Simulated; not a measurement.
All numbers below come from an electronic-structure code, DFT PBE, scalar-relativistic, plane waves, PAW. All cells share a 420 eV cutoff and Γ-centred k meshes spaced at most 0.3 Å⁻¹ (0.19 for metals, 2π included).

These are static lattice energies at zero pressure. Only the structures computed here compete, so a lower one can exist. The k mesh leaves about 4 meV/atom of noise in metals. Spin–orbit coupling is left out. No run is spin-polarised.

6 distinct structures were compared, and only named types are asked about.

**Question.** Which is lower for HfS₃, the TiAl3 (D0_22) or the Li3N structure, and by how much?

**Answer.** The Li3N structure, by 261 meV/atom. It takes 23.1 Å³/atom against 17.7.

**Question.** Which is lower for HfS₃, the Cu3Au (L1_2) or the Na3As structure, and by how much?

**Answer.** The Na3As structure, by 598 meV/atom. It takes 18.0 Å³/atom against 17.1.

**Question.** Which is lower for HfS₃, the Li3N or the Cu3Au (L1_2) structure, and by how much?

**Answer.** The Li3N structure, by 582 meV/atom. It takes 23.1 Å³/atom against 17.1.

Timing: 9 of the runs behind this (PBE cell relaxation; inputs of 2 to 32 atoms) took 9.1 s to 4.8 min of wall time each (median 1.8 min), on 1 to 8 threads of various Arm Neoverse and Intel Xeon processors (where recorded). Some hosts were shared with other jobs. The program was a development build.
